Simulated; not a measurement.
# LuSb (Fm-3m): relaxation of cell and atoms with HSEsol

Aim: the relaxation of cell and atoms of LuSb with HSEsol.

Program: an electronic-structure code. These are calculated values, not measurements. Logs are shortened: lines on timing, memory, paths and dates and some standing lists are left out, and cuts for length are marked.

## Step 1: The structure

It takes space group Fm-3m (No. 225, cubic). Conventional cell: a = 6.079 Å, b = 6.079 Å, c = 6.079 Å, α = 90.00°, β = 90.00°, γ = 90.00°. Lu (site symmetry m-3m) has 6 Sb at 3.04 Å as nearest neighbours. Sb (site symmetry m-3m) has 6 Lu at 3.04 Å as nearest neighbours.

The cell is a database's computed one.

## Step 2: Relaxation of cell and atoms, HSEsol

Contents of input.yaml:

```yaml
crystal:
  lattice:
    - [0.0, 3.0393308489, 3.0393308489]
    - [3.0393308489, 0.0, 3.0393308489]
    - [3.0393308489, 3.0393308489, 0.0]
  atoms:
    - { symbol: Lu, position: [0.0, 0.0, 0.0] }
    - { symbol: Sb, position: [0.5, 0.5, 0.5] }
hamiltonian:
  xc:
    exchange: hjs_pbesol
    correlation: pbesol
    exx: { coeff: 0.25, omega: 0.207 }
  pseudopotentials: { kind: paw }
kpoints:
  mp_grid: { grid: [4, 4, 4] }
scf:
  occupations: { method: fermi_dirac, width: 0.05 }
output:
  forces: true
  stress: true
relax:
  f_tol: 0.01
  max_steps: 40
  cell: { stress_tol: 0.05 }
```

Potentials or basis: built-in PAW.

Launch:

```console
$ dft run input.yaml --threads 2 --pin off --max-ram 5632MiB --backend cpu --events-out ev --progress --plain --runs-dir out
```

Standard output:

```text
Warning: RAYON_NUM_THREADS=2 ignored (pool sized by the plan → 2); use --threads N
Engine: dft, x86_64-unknown-linux-gnu
Pseudopotentials: kind: paw
Pseudopotential: Lu, paw, valence charge 25, recommended cutoff 420 eV (normal), Lu.paw
Pseudopotential: Sb, paw, valence charge 15, recommended cutoff 420 eV (normal), Sb.paw
Functional definition: unnamed
  parameter a_1 = 0.25
  parameter omega_1 = 0.207/angstrom
  exchange = pbe_x(mu = 0.12345679012345678) + (-a_1)*hjs_pbesol_x_sr(omega_1) + a_1*exact_x_sr(omega_1)
  correlation = pbe_c(beta = 0.046)
Crystal: 2 atoms, lattice volume = 56.152 Å³
Basis set: ecut = 420 eV, 1067 PW (Γ), exchange–correlation on 60×60×60 points (8 copies of the dense FFT grid, shifted against one another)
Bands: 24, of which v1, the nominal top of the filled ones, is band 20 counted from 1 (19 counted from 0)
Symmetry: 48 space group operations
Space group: Fm-3m (ITA 225), of the structure as read, at distance tolerance 3.8e-5 Å
k-points: 8 of 64
Non-local potential: Lu, projectors of the file, l = 0: 3, l = 1: 2, l = 2: 2, l = 3: 3
Non-local potential: Sb, projectors of the file, l = 0: 2, l = 1: 2, l = 2: 2, l = 3: 2
PAW form: soft (Blöchl's): semilocal exchange-correlation on the pseudo side does not see the compensation charge
PAW frozen core: Lu, regenerated for the run's functional, and the local potential with it (the file was generated under x = pbe(κ = 0.804, μ = 0.2195149727645171), c = pbe(β = 0.06672455060314922))
PAW frozen core: Sb, regenerated for the run's functional, and the local potential with it (the file was generated under x = pbe(κ = 0.804, μ = 0.2195149727645171), c = pbe(β = 0.06672455060314922))
PAW one-centre angular grid: Lu, 590 points (default); XC on 64 Gauss nodes
PAW one-centre angular grid: Sb, 590 points (default); XC on 64 Gauss nodes
Initial density: superposition of atomic densities (neutral atoms: chi_scale 0, normalization atom), corrected by the library's trained network
Initial wavefunctions: pseudopotential atomic-orbital guess
Functional: x = pbesol(κ = 0.804, μ = 0.12345679012345678), c = pbesol(β = 0.046), warm-up for x = hjs_pbesol + 0.25 (exact − hjs_pbesol) at short range (ω = 0.207 Å⁻¹), c = pbesol(β = 0.046)
SCF iter   1: F=—  HF=-21021.560990 eV  |F-HF|=—  |Δ(HF+E_count)|=         —  Δρ=2.31e-3  dr2=1.80e-3  ethr=1.77e-3  ⟨swp⟩=6.0  Hψ=777  notcnv=0
preconditioner: auto → none  [insulator: Δε(μ)=0.686 eV  Ē_g=17.292 eV  σ=0.050 eV  W_gap=1.00  n_scr=14 (ndim 8)  ℏωp=30.5 eV  f_vac=0.000  D(μ)=0.01/eV (n_scr^D=0)]
SCF iter   2: F=—  HF=-21021.560875 eV  |F-HF|=—  |Δ(HF+E_count)|=   1.16e-4  Δρ=8.82e-4  dr2=3.65e-4  ethr=4.50e-6  ⟨swp⟩=4.6  Hψ=650  notcnv=0
SCF iter   3: F=—  HF=-21021.560776 eV  |F-HF|=—  |Δ(HF+E_count)|=   9.89e-5  Δρ=5.60e-4  dr2=6.62e-5  ethr=9.12e-7  ⟨swp⟩=4.0  Hψ=532  notcnv=0
SCF iter   4: F=—  HF=-21021.560776 eV  |F-HF|=—  |Δ(HF+E_count)|=   2.89e-7  Δρ=2.77e-4  dr2=1.85e-5  ethr=1.66e-7  ⟨swp⟩=4.0  Hψ=459  notcnv=0
iter 5 solved again at ethr=4.23e-9 eV; its pass at ethr=4.62e-8 eV (dr2=1.69e-6 eV) is discarded
SCF iter   5: F=—  HF=-21021.560785 eV  |F-HF|=—  |Δ(HF+E_count)|=   9.17e-6  Δρ=7.71e-5  dr2=1.78e-6  ethr=4.23e-9  ⟨swp⟩=3.0  Hψ=780  notcnv=0
SCF iter   6: F=—  HF=-21021.560785 eV  |F-HF|=—  |Δ(HF+E_count)|=   2.89e-7  Δρ=9.21e-6  dr2=4.47e-8  ethr=4.23e-9  ⟨swp⟩=3.6  Hψ=444  notcnv=0
SCF iter   7: F=—  HF=-21021.560785 eV  |F-HF|=—  |Δ(HF+E_count)|=   4.19e-9  Δρ=1.97e-6  dr2=1.88e-9  ethr=1.12e-10  ⟨swp⟩=4.9  Hψ=466  notcnv=0
SCF iter   8: F=—  HF=-21021.560785 eV  |F-HF|=—  |Δ(HF+E_count)|=  1.31e-10  Δρ=8.70e-7  dr2=2.85e-10  ethr=4.71e-12  ⟨swp⟩=4.6  Hψ=588  notcnv=0
SCF iter   9: F=-21021.560785 eV  HF=-21021.560785 eV  |F-HF|=3.64e-12  |Δ(HF+E_count)|=  1.06e-10  Δρ=9.67e-8  dr2=4.08e-12  ethr=1.00e-12  ⟨swp⟩=4.0  Hψ=480  notcnv=0
SCF 1 converged in 9 iterations: F = -21021.560785 eV  dr2 = 4.08e-12
Initial density: handed on by an earlier stage of this run
Initial wavefunctions: those handed on with the density
[... 162 lines left out ...]
SCF iter   1: F=—  HF=-21077.989084 eV  |F-HF|=—  |Δ(HF+E_count)|=         —  Δρ=3.04e-5  dr2=6.35e-8  ethr=9.98e-11  ⟨swp⟩=17.6  Hψ=1595  notcnv=4
preconditioner: auto → none  [insulator: Δε(μ)=0.816 eV  Ē_g=21.149 eV  σ=0.050 eV  W_gap=1.00  n_scr=14 (ndim 8)  ℏωp=30.9 eV  f_vac=0.000  D(μ)=0.00/eV (n_scr^D=0)]
SCF iter   2: F=—  HF=-21077.989083 eV  |F-HF|=—  |Δ(HF+E_count)|=   4.04e-7  Δρ=2.63e-5  dr2=2.25e-7  ethr=9.98e-11  ⟨swp⟩=5.0  Hψ=627  notcnv=0
SCF iter   3: F=—  HF=-21077.989083 eV  |F-HF|=—  |Δ(HF+E_count)|=   1.67e-7  Δρ=1.08e-5  dr2=1.56e-8  ethr=9.98e-11  ⟨swp⟩=4.1  Hψ=555  notcnv=0
iter 4 solved again at ethr=1.64e-12 eV; its pass at ethr=2.46e-11 eV (dr2=6.57e-10 eV) is discarded
SCF iter   4: F=—  HF=-21077.989083 eV  |F-HF|=—  |Δ(HF+E_count)|=  8.00e-11  Δρ=3.16e-6  dr2=2.14e-8  ethr=1.64e-12  ⟨swp⟩=2.9  Hψ=800  notcnv=0
SCF iter   5: F=—  HF=-21077.989088 eV  |F-HF|=—  |Δ(HF+E_count)|=   5.16e-6  Δρ=8.63e-6  dr2=2.18e-8  ethr=1.57e-12  ⟨swp⟩=6.0  Hψ=974  notcnv=0  defer=28  reapply=4
SCF iter   6: F=—  HF=-21077.989088 eV  |F-HF|=—  |Δ(HF+E_count)|=   2.48e-7  Δρ=2.96e-6  dr2=6.84e-10  ethr=1.57e-12  ⟨swp⟩=5.8  Hψ=804  notcnv=0  defer=5
SCF iter   7: F=-21077.989088 eV  HF=-21077.989088 eV  |F-HF|=2.91e-11  |Δ(HF+E_count)|=  3.20e-10  Δρ=3.01e-7  dr2=3.11e-11  ethr=1.57e-12  ⟨swp⟩=4.0  Hψ=600  notcnv=0
SCF 16 stopped early in 7 iterations: F = -21077.989088 eV  dr2 = 3.11e-11
hybrid outer 1: dexx = +5.241e-6 eV, tail = 1.80e-8 eV
Exchange kernel: α = 0.2500, screened, ω = 0.2070 Å⁻¹, Wigner–Seitz truncation, v(0) = 1042.7254 eV·Å³, q-mesh 4×4×4, nearest image of the exchange supercell L = 17.04 Å, pair-density grid 18×18×18, without the augmentation charges, whose exchange is taken in its separable form by FFT convolution over the k-point mesh (sized by the pseudopotential files, 24×24×24 at the most), smooth part of the exact exchange by density-matrix convolution
Frozen-core exchange: fock
SCF iter   1: F=—  HF=-21077.989088 eV  |F-HF|=—  |Δ(HF+E_count)|=         —  Δρ=5.00e-7  dr2=2.31e-10  ethr=2.25e-10  ⟨swp⟩=11.2  Hψ=627  notcnv=0
preconditioner: auto → none  [insulator: Δε(μ)=0.816 eV  Ē_g=20.104 eV  σ=0.050 eV  W_gap=1.00  n_scr=14 (ndim 8)  ℏωp=30.9 eV  f_vac=0.000  D(μ)=0.00/eV (n_scr^D=0)]
SCF iter   2: F=-21077.989088 eV  HF=-21077.989088 eV  |F-HF|=7.28e-12  |Δ(HF+E_count)|=  6.80e-10  Δρ=1.44e-7  dr2=1.71e-11  ethr=1.00e-12  ⟨swp⟩=4.1  Hψ=554  notcnv=0
SCF 17 converged in 2 iterations: F = -21077.989088 eV  dr2 = 1.71e-11
  Residual-converged pass: ⟨swp⟩=4.6  Hψ=750  notcnv=0  max |occ|·‖R‖ = 8.1e-9 eV (tolerance 1.0e-8 eV)  dr2=1.68e-11  dr2_onsite=1.15e-12  max |Δocc| = 1.8e-15
hybrid outer 2: dexx = +1.563e-10 eV, tail = 3.94e-11 eV, Δε = 2.94e-5 eV (about 2.81e-6 eV left of the loop's levels)
relax step   5: F+E_penalty+E_count = -21077.98908805 eV  Δ(F+E_penalty+E_count) = +3.608e-4 eV  max|allowed force component| = 1.346e-28 eV/Å  Δτ_max = 0.0000 Å  P = -0.008 GPa  Ω = 54.708 Å³  stress off target by 7.57e-3 GPa  SCF on the basis re-selected at this cell (its energy is not comparable with the rows above)  (9 SCF iters)
basis re-selected at this cell: Δ(F+E_penalty+E_count) = +3.608e-4 eV, ΔP = -0.005 GPa vs the last step (what re-selecting the basis moved, of the pressure what is left beyond the Pulay correction that the steps carried, after the strain that the cell walked since its last selection, with what the two solves' SCF thresholds leave and, on support functions, any second-order correction that the steps lacked; it is no measure of the basis error at this ecutwfc). This SCF's stress stands 7.57e-3 GPa from its target on what of the cell is left free (relax.cell.stress_tol is 5.00e-2 GPa) and its largest allowed force component is 1.35e-28 eV/Å (relax.f_tol is 1.00e-2 eV/Å): within both
hybrid SCF converged: 2 outer / 9 inner (+0 warm-up), last move |dexx| = 1.56e-10 eV, tail = 3.94e-11 eV
Stability not checked: this state was not tested for a lower state beside it, because the functional holds exact exchange (a hybrid, or Hartree-Fock), whose exchange loop this test does not read (fock_operator; see scf.lower_state_search)
Free energy (F): -21077.989088 eV
Frozen-core exchange: fock
Harris-Foulkes:  -21077.989088 eV  (|F-HF|=7.28e-12)
Internal energy: -21077.989053 eV  (E = F + TS)
E sigma→0 (E₀):  -21077.989071 eV
Entropy (-TS):   -0.000035 eV (-0.017 meV/atom)
Fermi energy:    12.593565 eV
--- Per-component energies (eV) ---
  E_band       = -247.200208
  E_kinetic    = 623.895169
  E_local      = -8478.689241  (includes V_loc(G=0)·N_el)
  E_nonlocal   = 936.849304
  E_hartree    = 3627.080647
  E_xc         = -283.355846
  E_vxc        = -281.730712  (∫ρ·V_xc dr)
  E_exx        = -147.220914  (= α·E_x^exact, valence–valence)
  E_paw        = -11726.686077  (= ΣΔE_a)
  E_vpaw       = -7.244230  (= ΣTr[D̂ρ^β])
  E_aug_tail   = 0.000034  (compensation charges beyond the density's cutoff)
  E_ewald      = -5632.672846
  E_core_change = 2.810718  (= ΣΔE_core)
  E_smearing   = -0.000035  (= −TS)
  E_closure    = 0.000000  (closes the sum)
  Σ components = -21077.989088   (vs F -21077.989088, Δ=0.00e0)
--- Forces (eV/Å), atoms counted from 1 ---
  atom   1  Lu     0.00000000    -0.00000000    -0.00000000
  atom   2  Sb    -0.00000000     0.00000000     0.00000000
  max |Σ_I F_I| component: 1.01e-28 eV/Å
--- Stress (GPa, compression-positive) ---
       -0.007568      -0.000000      -0.000000
       -0.000000      -0.007568      -0.000000
       -0.000000      -0.000000      -0.007568
  P = ⅓ Tr σ = -0.0076 GPa (-0.076 kbar)
--- Band table (eV; the first three rows and the last of 8) ---
  k-point 0: bands = ["-47.1112", "-17.8764", "-17.8764", "-17.8399", "-17.8399", "-17.8399", "-16.4500", "-16.4500", "-16.4500", "0.7445", "4.3094", "4.3094", "4.3094", "4.3124", "4.3389", "4.3389", "4.3389", "13.3801", "13.3801", "13.3801", "14.2149", "14.2149"]
  k-point 1: bands = ["-47.1103", "-17.9006", "-17.9006", "-17.8415", "-17.8376", "-17.8376", "-16.4935", "-16.4230", "-16.4230", "1.5437", "4.3164", "4.3210", "4.3226", "4.3226", "4.3314", "4.3314", "4.3392", "9.5156", "11.2911", "11.2911", "14.9392", "15.1626"]
  k-point 2: bands = ["-47.1093", "-17.9244", "-17.9244", "-17.8434", "-17.8348", "-17.8348", "-16.5362", "-16.3967", "-16.3967", "2.7590", "4.3225", "4.3228", "4.3228", "4.3386", "4.3386", "4.3395", "4.4040", "6.8952", "10.3406", "10.3406", "16.3737", "16.4998"]
  k-point 7: bands = ["-47.1087", "-17.9063", "-17.8741", "-17.8382", "-17.8382", "-17.8306", "-16.5057", "-16.5057", "-16.4424", "2.7878", "4.3193", "4.3224", "4.3224", "4.3274", "4.3317", "4.3317", "4.3660", "9.2601", "9.2601", "9.4210", "15.4811", "15.6919"]
  guard bands above this table: 2 of the run's 24 bands, where the rule asks 3: the bands that hold charge and the lowest empty level above them stay in the table. The solve was not asked for them (output.publish_guard_bands: true or output.eigenvalues: true publishes all)
--- Relaxed structure (4 steps of the walk, 4 accepted, 1 SCFs on fresh bases) ---
  F+E_penalty+E_count = -21077.98908805 eV   max|allowed force component| = 1.346e-28 eV/Å   (the final SCF, on the basis selected at the relaxed cell)
  cell:  # Å, volume = 54.7079 Å³
    - [-1.7833802115134557e-34, 3.0130524809590984, 3.0130524809590984]
    - [3.0130524809590984, -1.1464587074015077e-33, 3.0130524809590984]
    - [3.0130524809590984, 3.0130524809590984, -2.547686016447795e-33]
  atoms:
    - { symbol: Lu, position: [-3.960431670858952e-36, 4.290467643429906e-36, 7.920863341771633e-36] }
    - { symbol: Sb, position: [0.5000000000000001, 0.5000000000000001, 0.5000000000000001] }
```

Wall time 40 s (2 threads of Intel Xeon 6975P-C (Granite Rapids), shared host); peak memory 0.9 GiB.

What came out:

```yaml
Free_energy: -21077.9891 eV
Relaxed_volume: 27.35 Å³/atom
Relaxed_cell: a = 4.261 Å, b = 4.261 Å, c = 4.261 Å, α = 60.00°, β = 60.00°, γ = 60.00°
Space_group_after_relaxing_to_0.05_Å: Fm-3m (No. 225)
Energy_gained_by_relaxing: 4.2 meV/atom
Ionic_steps: 5
Pressure_after_relaxing: 0.0 GPa
Band_gap_on_the_k_mesh: none (metal or under the smearing width)
```

Step by step:
| step | energy change (eV) | largest force (eV/Å) | volume (Å³) |
| --- | --- | --- | --- |
| 1 | 0.0000 | 0.0000 | 56.15 |
| 2 | -0.0017 | 0.0000 | 53.37 |
| 3 | -0.0088 | 0.0000 | 54.76 |
| 4 | -0.0088 | 0.0000 | 54.71 |
| 5 | -0.0084 | 0.0000 | 54.71 |

Final structure:
```xyz
2
Lattice="0.0000 3.0131 3.0131 3.0131 0.0000 3.0131 3.0131 3.0131 0.0000" Properties=species:S:1:pos:R:3 pbc="T T T"
Lu    0.0000    0.0000    0.0000
Sb    3.0131    3.0131    3.0131
```

Caveat: the k mesh is coarse (spacing up to 0.45 Å⁻¹), so the values aren't converged, least of all with exact exchange; the plane-wave basis is chosen anew once the cell has moved, so the energies of steps on either side of that aren't comparable; the PAW data sets come from PBE, with cores solved anew for the run's functional, which leaves a small shift of forces and pressure.
